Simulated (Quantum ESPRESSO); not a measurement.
# HfSeS (P3m1) in Quantum ESPRESSO: reference runs

Reference runs on HfSeS: the cell as given and a disturbed copy.

All numbers are computed with Quantum ESPRESSO 7.5; they aren't measurements. Logs are shortened: lines on timing, memory, paths and dates and some standing lists are left out, and cuts for length are marked.

## 1. The crystal as given

Symmetry: P3m1, No. 156, trigonal system. The conventional cell has a = 3.702 Å, b = 3.702 Å, c = 6.283 Å, α = 90.00°, β = 90.00°, γ = 120.00°. Around Hf (site symmetry 3m) lie 3 S at 2.54 Å and 3 Se at 2.67 Å. Se (site symmetry 3m) is surrounded by 3 Hf at 2.67 Å. S (site symmetry 3m) is surrounded by 3 Hf at 2.54 Å.

The cell comes from a database or a generator and needn't be the stable form of this composition.

## 2. Single point, PBE

Contents of pw.in:

```
&CONTROL
  calculation = 'scf'
  prefix = 'pwscf'
  outdir = './tmp'
  pseudo_dir = './pseudo'
  tprnfor = .true.
  tstress = .true.
  disk_io = 'low'
/
&SYSTEM
  ibrav = 0
  nat = 3
  ntyp = 3
  ecutwfc = 60
  ecutrho = 440
  nbnd = 19
  occupations = 'smearing'
  smearing = 'fd'
  degauss = 0.00367493
/
&ELECTRONS
  conv_thr = 6d-10
  electron_maxstep = 120
  mixing_beta = 0.5
/
ATOMIC_SPECIES
Hf   178.4900 Hf-sp.oncvpsp.upf
Se    78.9710 Se_pbe_v1.uspp.F.UPF
S     32.0600 s_pbe_v1.4.uspp.F.UPF
CELL_PARAMETERS angstrom
   3.7020407655    0.0000000000    0.0000000000
  -1.8510203828    3.2060613488    0.0000000000
   0.0000000000    0.0000000000    6.2831612907
ATOMIC_POSITIONS crystal
Hf     0.0000000000    0.0000000000    0.9881210900
Se     0.3333333333    0.6666666667    0.2424842600
S      0.6666666667    0.3333333333    0.7693946500
K_POINTS automatic
8 8 5 0 0 0
```

Contents of pp_density.in:

```
&INPUTPP
  prefix = 'pwscf'
  outdir = './tmp'
  filplot = 'density.dat'
  plot_num = 0
/
&PLOT
  nfile = 1
  filepp(1) = 'density.dat'
  iflag = 3
  output_format = 6
  fileout = 'density.cube'
/
```

Contents of pp_potential.in:

```
&INPUTPP
  prefix = 'pwscf'
  outdir = './tmp'
  filplot = 'potential.dat'
  plot_num = 11
/
&PLOT
  nfile = 1
  filepp(1) = 'potential.dat'
  iflag = 3
  output_format = 6
  fileout = 'potential.cube'
/
```

Potentials or basis: SSSP 1.3 efficiency PBE.

Started as:

```sh
$ OMP_NUM_THREADS=1 pw.x -in pw.in > pw.out
$ OMP_NUM_THREADS=1 pp.x -in pp_density.in > pp_density.out
$ OMP_NUM_THREADS=1 pp.x -in pp_potential.in > pp_potential.out
```

pw.out:

```text
This program is part of the open-source Quantum ESPRESSO suite
     for quantum simulation of materials; please cite
         "P. Giannozzi et al., J. Phys.:Condens. Matter 21 395502 (2009);
         "P. Giannozzi et al., J. Phys.:Condens. Matter 29 465901 (2017);
         "P. Giannozzi et al., J. Chem. Phys. 152 154105 (2020);
     in publications or presentations arising from this work. More details at

     Message from routine setup:
     using ibrav=0 with symmetry is DISCOURAGED, use correct ibrav instead

     G-vector sticks info
     --------------------
     sticks:   dense  smooth     PW     G-vecs:    dense   smooth      PW
     Sum        1495     817    241                78469    31571    4951

     Using Slab Decomposition

     bravais-lattice index     =            0
     lattice parameter (alat)  =       6.9958  a.u.
     unit-cell volume          =     503.2547 (a.u.)^3
     number of atoms/cell      =            3
     number of atomic types    =            3
     number of electrons       =        24.00
     number of Kohn-Sham states=           19
     kinetic-energy cutoff     =      60.0000  Ry
     charge density cutoff     =     440.0000  Ry
     scf convergence threshold =      6.0E-10
     mixing beta               =       0.5000
     number of iterations used =            8  plain     mixing
     Exchange-correlation=  SLA  PW   PBX  PBC
                           (   1   4   3   4   0   0   0)

     celldm(1)=   6.995843  celldm(2)=   0.000000  celldm(3)=   0.000000
     celldm(4)=   0.000000  celldm(5)=   0.000000  celldm(6)=   0.000000

     crystal axes: (cart. coord. in units of alat)
               a(1) = (   1.000000   0.000000   0.000000 )
               a(2) = (  -0.500000   0.866025   0.000000 )
               a(3) = (   0.000000   0.000000   1.697216 )

     reciprocal axes: (cart. coord. in units 2 pi/alat)
               b(1) = (  1.000000  0.577350 -0.000000 )
               b(2) = (  0.000000  1.154701  0.000000 )
               b(3) = (  0.000000 -0.000000  0.589200 )

     PseudoPot. # 1 for Hf read from file:
     Hf-sp.oncvpsp.upf
     Pseudo is Norm-conserving + core correction, Zval = 12.0
     Generated using ONCVPSP code by D. R. Hamann
     Using radial grid of 1656 points,  8 beta functions with:
                l(1) =   0
                l(2) =   0
                l(3) =   1
                l(4) =   1
                l(5) =   2
                l(6) =   2
                l(7) =   3
                l(8) =   3

     PseudoPot. # 2 for Se read from file:
     Se_pbe_v1.uspp.F.UPF
     Pseudo is Ultrasoft + core correction, Zval =  6.0
     Generated by new atomic code, or converted to UPF format
     Using radial grid of  877 points,  6 beta functions with:
                l(1) =   0
                l(2) =   0
                l(3) =   1
                l(4) =   1
                l(5) =   2
                l(6) =   2
     Q(r) pseudized with  8 coefficients,  rinner =    1.300   1.300   1.300
                                                       1.300   1.300

     PseudoPot. # 3 for S  read from file:
     s_pbe_v1.4.uspp.F.UPF
     Pseudo is Ultrasoft + core correction, Zval =  6.0
     Generated by new atomic code, or converted to UPF format
     Using radial grid of  907 points,  6 beta functions with:
                l(1) =   0
                l(2) =   0
                l(3) =   1
                l(4) =   1
                l(5) =   2
                l(6) =   2
     Q(r) pseudized with  8 coefficients,  rinner =    1.300   1.300   1.300
                                                       1.300   1.300

     atomic species   valence    mass     pseudopotential
     Hf               12.00   178.49000     Hf( 1.00)
     Se                6.00    78.97100     Se( 1.00)
     S                 6.00    32.06000     S ( 1.00)

      6 Sym. Ops. (no inversion) found

   Cartesian axes

     site n.     atom                  positions (alat units)
         1        Hf     tau(   1) = (   0.0000000   0.0000000   1.6770545  )
         2        Se     tau(   2) = (  -0.0000000   0.5773503   0.4115481  )
         3        S      tau(   3) = (   0.5000000   0.2886751   1.3058286  )

     number of k points=    40  Fermi-Dirac smearing, width (Ry)=  0.0037
                       cart. coord. in units 2pi/alat
        k(    1) = (   0.0000000   0.0000000   0.0000000), wk =   0.0062500
        k(    2) = (   0.0000000   0.0000000   0.1178401), wk =   0.0125000
        k(    3) = (   0.0000000   0.0000000   0.2356801), wk =   0.0125000
        k(    4) = (   0.0000000   0.1443376   0.0000000), wk =   0.0375000
        k(    5) = (   0.0000000   0.1443376   0.1178401), wk =   0.0375000
        k(    6) = (   0.0000000   0.1443376   0.2356801), wk =   0.0375000
[... 32 lines left out ...]
        k(   39) = (  -0.1250000  -0.5051815   0.1178401), wk =   0.0750000
        k(   40) = (  -0.1250000  -0.5051815   0.2356801), wk =   0.0750000

     Dense  grid:    78469 G-vectors     FFT dimensions: (  48,  48,  80)

     Smooth grid:    31571 G-vectors     FFT dimensions: (  36,  36,  60)

     Initial potential from superposition of free atoms

     starting charge      23.9980, renormalised to      24.0000
     Starting wfcs are   18 randomized atomic wfcs +    1 random wfcs

     Self-consistent Calculation

     iteration #  1     ecut=    60.00 Ry     beta= 0.50
     Davidson diagonalization with overlap
     ethr =  1.00E-02,  avg # of iterations =  4.8

     Threshold (ethr) on eigenvalues was too large:
     Diagonalizing with lowered threshold

     Davidson diagonalization with overlap
     ethr =  7.53E-04,  avg # of iterations =  1.1

     total energy              =    -180.80525207 Ry
     estimated scf accuracy    <       0.17905592 Ry

     iteration #  2     ecut=    60.00 Ry     beta= 0.50
     Davidson diagonalization with overlap
     ethr =  7.46E-04,  avg # of iterations =  2.0

     total energy              =    -180.83165156 Ry
     estimated scf accuracy    <       0.06872299 Ry

     iteration #  3     ecut=    60.00 Ry     beta= 0.50
     Davidson diagonalization with overlap
     ethr =  2.86E-04,  avg # of iterations =  2.1

     total energy              =    -180.84885062 Ry
     estimated scf accuracy    <       0.01445446 Ry

     iteration #  4     ecut=    60.00 Ry     beta= 0.50
     Davidson diagonalization with overlap
     ethr =  6.02E-05,  avg # of iterations =  1.8

     total energy              =    -180.85079523 Ry
     estimated scf accuracy    <       0.00087934 Ry

     iteration #  5     ecut=    60.00 Ry     beta= 0.50
     Davidson diagonalization with overlap
     ethr =  3.66E-06,  avg # of iterations =  5.4

     total energy              =    -180.85090710 Ry
     estimated scf accuracy    <       0.00022914 Ry

     iteration #  6     ecut=    60.00 Ry     beta= 0.50
     Davidson diagonalization with overlap
     ethr =  9.55E-07,  avg # of iterations =  2.0

     total energy              =    -180.85094242 Ry
     estimated scf accuracy    <       0.00002264 Ry

     iteration #  7     ecut=    60.00 Ry     beta= 0.50
     Davidson diagonalization with overlap
     ethr =  9.43E-08,  avg # of iterations =  4.8

     total energy              =    -180.85095833 Ry
     estimated scf accuracy    <       0.00000071 Ry

     iteration #  8     ecut=    60.00 Ry     beta= 0.50
     Davidson diagonalization with overlap
     ethr =  2.95E-09,  avg # of iterations =  4.2

     total energy              =    -180.85095879 Ry
     estimated scf accuracy    <       0.00000005 Ry

     iteration #  9     ecut=    60.00 Ry     beta= 0.50
     Davidson diagonalization with overlap
     ethr =  2.01E-10,  avg # of iterations =  4.0

     total energy              =    -180.85095882 Ry
     estimated scf accuracy    <          2.9E-09 Ry

     iteration # 10     ecut=    60.00 Ry     beta= 0.50
     Davidson diagonalization with overlap
     ethr =  1.19E-11,  avg # of iterations =  4.7

     End of self-consistent calculation

          k = 0.0000 0.0000 0.0000 (  3959 PWs)   bands (ev):

   -55.5424 -24.1731 -24.0869 -24.0869  -6.4637  -4.9994   2.0633   3.9300
     3.9300   6.5400   6.8661   6.8661   8.5086   8.5086   9.0745  11.5466
    12.0321  12.0321  12.3640

          k = 0.0000 0.0000 0.1178 (  3959 PWs)   bands (ev):

   -55.5424 -24.1732 -24.0869 -24.0869  -6.4193  -5.0768   2.2922   3.9373
     3.9373   6.0107   6.8369   6.8369   8.5009   8.5009   9.2052  11.9796
    12.1261  12.1261  12.5485

          k = 0.0000 0.0000 0.2357 (  3966 PWs)   bands (ev):

   -55.5424 -24.1732 -24.0869 -24.0869  -6.3364  -5.2115   2.7754   3.9491
     3.9491   5.1723   6.7904   6.7904   8.4882   8.4882   9.3080  12.2873
    12.2873  12.4296  13.3674

          k = 0.0000 0.1443 0.0000 (  3951 PWs)   bands (ev):

   -55.5417 -24.1685 -24.1103 -24.0922  -6.2979  -5.0100   2.2696   3.6862
     4.0066   5.7361   6.4317   6.6157   8.4946   9.0188   9.3896  11.4605
    11.9809  12.3924  13.5523

          k = 0.0000 0.1443 0.1178 (  3945 PWs)   bands (ev):

   -55.5417 -24.1686 -24.1103 -24.0922  -6.2559  -5.0775   2.4556   3.6746
     4.0000   5.6475   6.3018   6.4528   8.4809   9.0118   9.6271  11.4239
    11.9193  12.7582  13.7094

          k = 0.0000 0.1443 0.2357 (  3968 PWs)   bands (ev):

   -55.5417 -24.1686 -24.1103 -24.0922  -6.1739  -5.2016   2.8978   3.5400
     4.0137   5.5278   5.8287   6.4035   8.4715   9.0100   9.8242  11.4740
    12.0664  13.2701  14.0297

          k = 0.0000 0.2887 0.0000 (  3965 PWs)   bands (ev):

   -55.5400 -24.1671 -24.1563 -24.1048  -5.8704  -5.0303   2.7322   3.3547
     4.1438   4.1862   5.8832   6.2333   8.1664   9.7159   9.9111  11.8294
    12.1519  13.7387  14.2500

          k = 0.0000 0.2887 0.1178 (  3963 PWs)   bands (ev):

   -55.5400 -24.1671 -24.1563 -24.1048  -5.8452  -5.0616   2.6532   3.4575
     4.1173   4.1731   5.9396   6.3174   8.0983   9.7327  10.1790  11.4358
    11.9752  13.6145  14.0018
[... 139 lines left out ...]
          k = 0.0000-0.1443 0.2357 (  3968 PWs)   bands (ev):

   -55.5417 -24.1686 -24.1103 -24.0922  -6.1720  -5.2047   2.9231   3.5193
     4.0292   5.4963   5.8749   6.3527   8.4637   9.0162   9.7733  11.4234
    12.2277  13.3591  13.9538

          k = 0.0000-0.2887 0.1178 (  3963 PWs)   bands (ev):

   -55.5400 -24.1671 -24.1563 -24.1048  -5.8210  -5.0971   2.9333   3.2014
     4.1644   4.3359   5.8305   5.9572   8.1590   9.7348   9.8779  11.8858
    12.2864  13.7134  14.5068

          k = 0.0000-0.2887 0.2357 (  3958 PWs)   bands (ev):

   -55.5400 -24.1671 -24.1564 -24.1048  -5.7513  -5.1835   2.9367   3.2235
     4.1492   4.4894   5.8072   5.8551   8.1046   9.7624  10.0748  11.5815
    12.1823  13.7580  14.2664

          k = 0.0000-0.4330 0.1178 (  3949 PWs)   bands (ev):

   -55.5383 -24.2215 -24.1457 -24.1174  -5.3818  -5.0528   2.3028   3.3985
     4.1751   4.1961   5.1889   5.6427   7.8876  10.2113  10.3253  12.4637
    12.5596  13.3067  14.1733

          k = 0.0000-0.4330 0.2357 (  3944 PWs)   bands (ev):

   -55.5383 -24.2215 -24.1458 -24.1174  -5.3828  -5.0472   2.2165   3.1994
     4.1352   4.4585   5.4308   5.7139   7.8075  10.2311  10.3214  12.3435
    12.3886  12.9542  13.5442

          k =-0.1250-0.3608 0.1178 (  3951 PWs)   bands (ev):

   -55.5388 -24.1970 -24.1494 -24.1219  -5.4975  -5.0873   2.7992   3.2334
     3.8895   4.2898   5.1613   5.6985   8.5882   9.4711  10.4741  11.6649
    12.6720  14.0160  14.6249

          k =-0.1250-0.3608 0.2357 (  3955 PWs)   bands (ev):

   -55.5388 -24.1970 -24.1495 -24.1219  -5.4468  -5.1421   2.6825   3.1303
     4.0425   4.4824   5.1884   5.6956   8.5149   9.4699  10.4717  11.7142
    12.2009  14.0877  14.3142

          k =-0.1250-0.5052 0.1178 (  3952 PWs)   bands (ev):

   -55.5375 -24.2315 -24.1414 -24.1352  -5.2522  -4.9562   2.1125   3.3768
     4.0463   4.4072   4.9027   5.2100   8.4088  10.0588  10.4067  11.9721
    12.7587  13.7348  14.2167

          k =-0.1250-0.5052 0.2357 (  3930 PWs)   bands (ev):

   -55.5375 -24.2314 -24.1414 -24.1352  -5.2759  -4.9263   2.0648   3.2042
     4.0363   4.4542   5.0838   5.4250   8.2731  10.0610  10.4063  11.9569
    12.7691  13.4729  13.6608

     the Fermi energy is     7.2587 ev

!    total energy              =    -180.85095882 Ry
     estimated scf accuracy    <          4.2E-10 Ry
     smearing contrib. (-TS)   =      -0.00000091 Ry
     internal energy E=F+TS    =    -180.85095791 Ry

     The total energy is F=E-TS. E is the sum of the following terms:
     one-electron contribution =     -61.63656856 Ry
     hartree contribution      =      37.86038438 Ry
     xc contribution           =     -66.71811266 Ry
     ewald contribution        =     -90.35666107 Ry

     convergence has been achieved in  10 iterations

     Forces acting on atoms (cartesian axes, Ry/au):

     atom    1 type  1   force =     0.00000000    0.00000000   -0.00377078
     atom    2 type  2   force =     0.00000000    0.00000000    0.01173784
     atom    3 type  3   force =     0.00000000   -0.00000000   -0.00796705

     Total force =     0.014679     Total SCF correction =     0.000048

     Computing stress (Cartesian axis) and pressure

          total   stress  (Ry/bohr**3)                   (kbar)     P=       17.20
   0.00009504   0.00000000   0.00000000           13.98        0.00        0.00
   0.00000000   0.00009504   0.00000000            0.00       13.98        0.00
   0.00000000  -0.00000000   0.00016073            0.00       -0.00       23.64

=------------------------------------------------------------------------------=
   JOB DONE.
=------------------------------------------------------------------------------=
```

It took 84 s on 1 thread of Arm Neoverse V1, shared host; peak memory 0.4 GiB.

What came out:

```yaml
Free_energy: -2460.6026 eV
Pressure: 1.7 GPa
Largest_force: 0.302 eV/Å
Band_gap_on_the_k_mesh: 0.82 eV, indirect (least direct gap 1.64 eV)
```

Forces on the atoms (eV/Å):
```
Hf   0.000  0.000 -0.097
Se   0.000  0.000  0.302
S    0.000  0.000 -0.205
```

Caveat: spin-orbit coupling is left out, which moves the levels of the heavy elements; an odd mesh through Γ misses points on the zone boundary, where band edges often lie; this functional lacks dispersion, which binds the layers, so the pressure and a relaxed spacing across them are unreliable.

## 3. Single point, PBE (atoms moved at random, drawn with an rms of 0.05 Å)

pw.in: that of step 2 with these lines changed.

```diff
@@ -7,3 +7,3 @@
   tstress = .true.
-  disk_io = 'low'
+  disk_io = 'nowf'
 /
@@ -34,5 +34,5 @@
 ATOMIC_POSITIONS crystal
-Hf     0.0000000000    0.0000000000    0.9881210900
-Se     0.3333333333    0.6666666667    0.2424842600
-S      0.6666666667    0.3333333333    0.7693946500
+Hf     0.0005600000    0.0006900000    0.9848550000
+Se     0.3401290000    0.6778200000    0.2472550000
+S      0.6858010000    0.3484250000    0.7613690000
 K_POINTS automatic
```

Potentials or basis: SSSP 1.3 efficiency PBE.

Started as:

```sh
$ OMP_NUM_THREADS=1 pw.x -in pw.in > pw.out
```

Wall time 4.4 min (1 thread of Arm Neoverse V1, shared host); peak memory 0.54 GiB.

The run converged. Its results:

```yaml
Free_energy: -2460.5983 eV
Pressure: -0.2 GPa
Largest_force: 0.262 eV/Å
Band_gap_on_the_k_mesh: 0.66 eV, indirect (least direct gap 1.59 eV)
```

Forces in eV/Å, atoms in the order of the input:
```
Hf   0.072  0.123  0.115
Se   0.090  0.007 -0.246
S   -0.162 -0.131  0.131
```

Stress tensor (GPa, compression positive):
```
-0.31 -0.27  0.79
-0.27  0.07  0.42
 0.79  0.42 -0.37
```

Levels at points of the mesh, in eV from the valence-band top:
```csv
k point,band 10,band 11,band 12,band 13,band 14,band 15
"(0.00, 0.00, 0.00)",-0.39,-0.03,0.00,1.59,1.65,2.05
"(0.00, -0.50, 0.00)",-2.65,-2.09,-1.26,0.79,3.47,3.54
"(0.50, -0.50, 0.00)",-2.66,-2.08,-1.24,0.81,3.47,3.55
"(-0.50, 0.00, 0.00)",-2.77,-2.02,-1.21,0.85,3.50,3.60
```

Caveat: spin-orbit coupling is left out, which moves the levels of the heavy elements; an odd mesh through Γ misses points on the zone boundary, where band edges often lie.
